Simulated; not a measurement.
# PbIF (P1): convergence with xc grid

Aim: find how far xc grid must go before the results for PbIF settle, at r2SCAN. This setting moves, with any that are tied to it; all else stays.

Everything below comes from runs of the program. Logs are shortened: lines on timing, memory, paths and dates and some standing lists are left out, and cuts for length are marked.

### 1 The cell of the first run

The typed cell holds 6 atoms: a = 4.237 Å, b = 4.237 Å, c = 8.800 Å, α = 90.00°, β = 90.00°, γ = 90.00°.

The cell isn't the ideal one: atoms moved at random, drawn with an rms of 0.05 Å.

### 2 With xc grid 1

File input.yaml:

```yaml
crystal:
  lattice:
    - [4.2374, 0.0, 0.0]
    - [0.0, 4.2374, 0.0]
    - [0.0, 0.0, 8.8]
  atoms:
    - { symbol: Pb, position: [0.011995, 0.497422, 0.839442] }
    - { symbol: Pb, position: [0.50069, 0.006792, 0.165127] }
    - { symbol: I, position: [-0.002145, 0.503194, 0.336771] }
    - { symbol: I, position: [0.491845, -0.005486, 0.661601] }
    - { symbol: F, position: [0.485301, 0.496378, -0.000272] }
    - { symbol: F, position: [-0.022469, -0.01351, 0.00112] }
hamiltonian:
  xc: r2scan
  pseudopotentials: { kind: paw }
kpoints:
  mp_grid: { grid: [5, 5, 3] }
scf:
  occupations: { method: gaussian, width: 0.1 }
output:
  forces: true
  stress: true
  eigenvalues: true
basis:
  xc_grid: 1
```

Potentials or basis: built-in PAW.

The run is started by

```bash
$ dft run input.yaml --threads 2 --pin off --max-ram 5632MiB --backend cpu --events-out ev --progress --plain --runs-dir out
```

Output:

```text
Warning: RAYON_NUM_THREADS=2 ignored (pool sized by the plan → 2); use --threads N
Engine: dft, aarch64-unknown-linux-gnu
Pseudopotentials: kind: paw
Pseudopotential: Pb, paw, valence charge 14, recommended cutoff 500 eV (meta_gga), Pb.paw
Pseudopotential: I, paw, valence charge 17, recommended cutoff 500 eV (meta_gga), I.paw
Pseudopotential: F, paw, valence charge 7, recommended cutoff 500 eV (meta_gga), F.paw
Functional definition: r2SCAN
  parameter k0 = 0.174
  parameter k1 = 0.065
  parameter a1 = 4.9479
  exchange = r2scan_x(k0 = k0, k1 = k1, a1 = a1)
  correlation = r2scan_c
Crystal: 6 atoms, lattice volume = 158.009 Å³
Basis set: ecut = 500 eV, 4001 PW (Γ)
Bands: 46, of which v1, the nominal top of the filled ones, is band 38 counted from 1 (37 counted from 0)
Symmetry: 1 space group operations
Space group: P1 (ITA 1), of the structure as read, at distance tolerance 5.4e-5 Å
k-points: 38 of 75 (time reversal used)
Non-local potential: Pb, projectors of the file, l = 0: 2, l = 1: 2, l = 2: 2, l = 3: 2
Non-local potential: I, projectors of the file, l = 0: 2, l = 1: 2, l = 2: 2, l = 3: 2
Non-local potential: F, projectors of the file, l = 0: 2, l = 1: 2, l = 2: 1
PAW form: soft (Blöchl's): semilocal exchange-correlation on the pseudo side does not see the compensation charge
PAW frozen core: Pb, regenerated for the run's functional (the file was generated under x = pbe(κ = 0.804, μ = 0.2195149727645171), c = pbe(β = 0.06672455060314922))
PAW frozen core: I, regenerated for the run's functional (the file was generated under x = pbe(κ = 0.804, μ = 0.2195149727645171), c = pbe(β = 0.06672455060314922))
PAW frozen core: F, regenerated for the run's functional (the file was generated under x = pbe(κ = 0.804, μ = 0.2195149727645171), c = pbe(β = 0.06672455060314922))
PAW one-centre angular grid: Pb, 590 points (default); XC on 160 Gauss nodes
PAW one-centre angular grid: I, 590 points (default); XC on 160 Gauss nodes
PAW one-centre angular grid: F, 302 points (default); XC on 160 Gauss nodes
Initial density: superposition of atomic densities (neutral atoms: chi_scale 0, normalization atom), corrected by the library's trained network
Initial wavefunctions: pseudopotential atomic-orbital guess
Functional: x = r2scan, c = r2scan; τ floored in thin density (d = 2e-4 eV/Å³)
SCF iter   1: F=—  HF=-40521.420472 eV  |F-HF|=—  |Δ(HF+E_count)|=         —  Δρ=6.95e-3  dr2=7.13e-2  dr2_τ=6.21e-2  ethr=1.77e-3  ⟨swp⟩=9.8  Hψ=8467  notcnv=0  defer=1
preconditioner: auto → Resta (q_TF=auto, 2.415 Å⁻¹)  ε∞=3.1  [insulator: Δε(μ)=2.291 eV  Ē_g=14.771 eV  σ=0.100 eV  W_gap=1.00  n_scr=38 (ndim 8)  ℏωp=21.3 eV  f_vac=0.025  D(μ)=0.00/eV (n_scr^D=0)  ε∞_Penn≈3.1]
SCF iter   2: F=—  HF=-40521.447896 eV  |F-HF|=—  |Δ(HF+E_count)|=   2.74e-2  Δρ=3.10e-3  dr2=8.62e-3  dr2_τ=1.32e-3  ethr=9.38e-5  ⟨swp⟩=2.0  Hψ=3346  notcnv=0  defer=74
SCF iter   3: F=—  HF=-40521.447453 eV  |F-HF|=—  |Δ(HF+E_count)|=   4.43e-4  Δρ=1.15e-3  dr2=2.09e-3  dr2_τ=1.38e-4  ethr=1.13e-5  ⟨swp⟩=2.0  Hψ=3118  notcnv=0  defer=36
automatic band count: iteration 3 solves 45 bands in place of 46: the levels show a gap, and the empty bands left out lie too high to hold charge; the band table lists the bands solved (type scf.n_extra_bands for more)
SCF iter   4: F=—  HF=-40521.447490 eV  |F-HF|=—  |Δ(HF+E_count)|=   3.76e-5  Δρ=3.78e-4  dr2=1.24e-4  dr2_τ=1.54e-5  ethr=2.75e-6  ⟨swp⟩=2.5  Hψ=2707  notcnv=0  defer=36
SCF iter   5: F=—  HF=-40521.447535 eV  |F-HF|=—  |Δ(HF+E_count)|=   4.43e-5  Δρ=7.66e-5  dr2=7.19e-6  dr2_τ=4.77e-7  ethr=1.63e-7  ⟨swp⟩=2.0  Hψ=2738  notcnv=0  defer=36
SCF iter   6: F=—  HF=-40521.447638 eV  |F-HF|=—  |Δ(HF+E_count)|=   1.03e-4  Δρ=2.33e-5  dr2=1.29e-6  dr2_τ=2.98e-8  ethr=9.46e-9  ⟨swp⟩=2.0  Hψ=3118  notcnv=0  defer=36
SCF iter   7: F=—  HF=-40521.447638 eV  |F-HF|=—  |Δ(HF+E_count)|=   2.98e-7  Δρ=9.08e-6  dr2=1.31e-7  dr2_τ=4.80e-9  ethr=1.70e-9  ⟨swp⟩=2.0  Hψ=3118  notcnv=0  defer=36
SCF iter   8: F=-40521.447638 eV  HF=-40521.447638 eV  |F-HF|=1.64e-8  |Δ(HF+E_count)|=   2.31e-9  Δρ=5.01e-6  dr2=2.62e-8  dr2_τ=2.31e-9  ethr=1.32e-10  ⟨swp⟩=10.4  Hψ=7257  notcnv=0
SCF 1 converged in 8 iterations: F = -40521.447638 eV  dr2 = 2.62e-8
SCF converged after 8 iterations
Free energy (F): -40521.447638 eV
Harris-Foulkes:  -40521.447638 eV  (|F-HF|=1.64e-8)
Internal energy: -40521.447638 eV  (E = F + TS)
E sigma→0 (E₀):  -40521.447638 eV
Fermi energy:    7.731382 eV
--- Per-component energies (eV) ---
  E_band       = -960.569521
  E_kinetic    = 1364.133085
  E_local      = -7352.450180  (includes V_loc(G=0)·N_el)
  E_nonlocal   = 666.170077
  E_hartree    = 3388.422304
  E_xc         = -819.254133
  E_vxc        = -803.399536  (∫ρ·V_xc dr)
  E_paw        = -30942.179290  (= ΣΔE_a)
  E_vpaw       = -1665.693394  (= ΣTr[D̂ρ^β])
  E_aug_tail   = 0.002087  (compensation charges beyond the density's cutoff)
  E_vtau       = 53.822168  (kinetic-family band-sum trace: ∫τ·v_τ [+ j·A + Jᵃ·Aᵃ] dr)
  E_ewald      = -6828.305915
  E_core_change = 2.014328  (= ΣΔE_core)
  E_smearing   = -0.000000  (= −TS)
  E_closure    = 0.000000  (closes the sum)
  Σ components = -40521.447638   (vs F -40521.447638, Δ=0.00e0)
--- Forces (eV/Å), atoms counted from 1 ---
  atom   1  Pb    -0.10996302     0.01258284    -0.06343006
  atom   2  Pb     0.00119740    -0.05006707    -0.06230312
  atom   3  I     -0.08810518    -0.04220076    -0.02988774
  atom   4  I     -0.00279055    -0.00982871     0.08364403
  atom   5  F      0.03904417    -0.02202591     0.06863955
  atom   6  F      0.16745212     0.11321624     0.00426952
  max |Σ_I F_I| component: 6.83e-3 eV/Å
--- Stress (GPa, compression-positive) ---
        0.620036      -0.017687       0.015514
       -0.017687       0.518284      -0.078272
        0.015514      -0.078272       0.839699
  P = ⅓ Tr σ = 0.6593 GPa (6.593 kbar)
--- Band table (eV; the first three rows and the last of 38) ---
  k-point 0: bands = ["-37.9589", "-37.9564", "-37.9302", "-37.9294", "-37.9203", "-37.8646", "-37.8623", "-37.8399", "-37.8385", "-37.8309", "-17.5063", "-17.1849", "-10.1998", "-10.1827", "-10.1819", "-10.1577", "-10.1325", "-10.1309", "-10.1066", "-10.1048", "-10.0672", "-10.0156", "-5.6213", "-5.2679", "-0.8750", "0.0851", "1.4850", "1.4945", "2.4943", "2.7606", "2.7743", "3.6136", "5.0579", "5.4729", "5.4792", "5.8406", "5.8552", "6.3629", "9.2207", "10.5075", "12.2223", "12.2578", "12.4483", "12.4659", "12.8390"]
  k-point 1: bands = ["-37.9589", "-37.9564", "-37.9302", "-37.9294", "-37.9203", "-37.8646", "-37.8623", "-37.8399", "-37.8385", "-37.8309", "-17.5063", "-17.1849", "-10.1997", "-10.1827", "-10.1819", "-10.1577", "-10.1325", "-10.1309", "-10.1066", "-10.1049", "-10.0672", "-10.0156", "-5.6462", "-5.2374", "-0.9072", "0.1085", "1.4871", "1.4962", "2.4940", "2.7603", "2.7741", "3.6537", "4.9493", "5.3749", "5.3841", "5.9569", "5.9644", "6.5858", "8.8770", "10.4983", "12.0355", "12.0778", "12.6074", "12.6297", "12.9258"]
  k-point 2: bands = ["-37.9590", "-37.9563", "-37.9302", "-37.9294", "-37.9202", "-37.8647", "-37.8621", "-37.8399", "-37.8385", "-37.8309", "-17.4744", "-17.2132", "-10.1953", "-10.1800", "-10.1778", "-10.1466", "-10.1397", "-10.1266", "-10.1054", "-10.0967", "-10.0715", "-10.0114", "-5.4649", "-5.1481", "-1.0641", "-0.2642", "1.5250", "1.6378", "2.3629", "2.6484", "2.8442", "3.3326", "4.4028", "5.4388", "5.6421", "5.9918", "6.1524", "6.2775", "9.9715", "10.8526", "11.2436", "11.8185", "11.9286", "12.2934", "13.8970"]
  k-point 37: bands = ["-37.9591", "-37.9558", "-37.9303", "-37.9294", "-37.9201", "-37.8648", "-37.8617", "-37.8399", "-37.8385", "-37.8308", "-17.3819", "-17.2939", "-10.1860", "-10.1716", "-10.1585", "-10.1525", "-10.1253", "-10.1151", "-10.0973", "-10.0913", "-10.0581", "-10.0197", "-5.0390", "-4.8823", "-1.2612", "-1.0643", "1.5237", "1.8516", "2.3076", "2.4894", "2.8133", "2.9484", "4.7396", "4.7894", "5.3269", "5.4101", "5.8405", "6.0656", "9.7346", "10.4145", "11.4379", "11.6570", "11.9507", "12.2546", "15.0116"]
```

Run time: 22 s. Hardware: 2 threads of Arm Neoverse V2, shared host; peak memory 0.58 GiB.

Results:

```yaml
Free_energy: -40521.4476 eV
Pressure: 0.7 GPa
Largest_force: 0.202 eV/Å
Band_gap_on_the_k_mesh: 2.29 eV, direct
```

### 3 With xc grid 2

input.yaml, as its differences from that of step 2:

```diff
@@ -24,2 +24,2 @@
 basis:
-  xc_grid: 1
+  xc_grid: 2
```

Potentials or basis: built-in PAW.

The run is started by

```bash
$ dft run input.yaml --threads 2 --pin off --max-ram 5632MiB --backend cpu --events-out ev --progress --plain --runs-dir out
```

Run time: 23 s. Hardware: 2 threads of Arm Neoverse V2, shared host; peak memory 0.6 GiB.

What came out:

| Item | Value |
| --- | --- |
| Free energy | -40521.4470 eV |
| Pressure | 0.7 GPa |
| Largest force | 0.201 eV/Å |
| Band gap on the k mesh | 2.29 eV, direct |

### 4 With xc grid 3

input.yaml, as its differences from that of step 3:

```diff
@@ -24,2 +24,2 @@
 basis:
-  xc_grid: 2
+  xc_grid: 3
```

The run is started by

```bash
$ dft run input.yaml --threads 2 --pin off --max-ram 5632MiB --backend cpu --events-out ev --progress --plain --runs-dir out
```

Wall time 24 s (2 threads of Arm Neoverse V2, shared host); peak memory 0.65 GiB.

Results (log left out):

* Free energy: -40521.4470 eV
* Pressure: 0.7 GPa
* Largest force: 0.201 eV/Å
* Band gap on the k mesh: 2.29 eV, direct

### 5 With xc grid 4

input.yaml, as its differences from that of step 4:

```diff
@@ -24,2 +24,2 @@
 basis:
-  xc_grid: 3
+  xc_grid: 4
```

The run is started by

```bash
$ dft run input.yaml --threads 2 --pin off --max-ram 5632MiB --backend cpu --events-out ev --progress --plain --runs-dir out
```

It took 26 s on 2 threads of Arm Neoverse V2, shared host; peak memory 0.76 GiB.

It converged, with:

* Free energy: -40521.4470 eV
* Pressure: 0.7 GPa
* Largest force: 0.201 eV/Å
* Band gap on the k mesh: 2.29 eV, direct

### 6 With xc grid 5

input.yaml, as its differences from that of step 5:

```diff
@@ -24,2 +24,2 @@
 basis:
-  xc_grid: 4
+  xc_grid: 5
```

Potentials or basis: built-in PAW.

The run is started by

```bash
$ dft run input.yaml --threads 2 --pin off --max-ram 5632MiB --backend cpu --events-out ev --progress --plain --runs-dir out
```

Wall time 29 s (2 threads of Arm Neoverse V2, shared host); peak memory 1 GiB.

The run converged. Its results:

- Free energy: -40521.4470 eV
- Pressure: 0.7 GPa
- Largest force: 0.201 eV/Å
- Band gap on the k mesh: 2.29 eV, direct

### 7 Summary

| xc grid | energy less the tightest run, at zero smearing (meV/atom) | SCF cycles | CPU time (s) | peak memory (GiB) |
| --- | --- | --- | --- | --- |
| 1 | -0.10 | 8 | 44 | 0.58 |
| 2 | 0.00 | 8 | 45 | 0.6 |
| 3 | 0.00 | 8 | 47 | 0.65 |
| 4 | 0.00 | 8 | 50 | 0.76 |
| 5 | 0.00 | 8 | 57 | 1 |

Against the tightest run, the energy stays within 1 meV/atom from 1 on. The tightest run that finished is the yardstick and may itself not be fully converged.

Caveats: odd divisions of the mesh miss points on the zone boundary, where band edges often lie, so the gap on the mesh can be too wide; spin-orbit coupling is left out, which as a rule narrows the gap of such compounds by several tenths of an eV; the PAW data sets come from PBE, with cores solved anew for the run's functional, which leaves a small shift of forces and pressure.
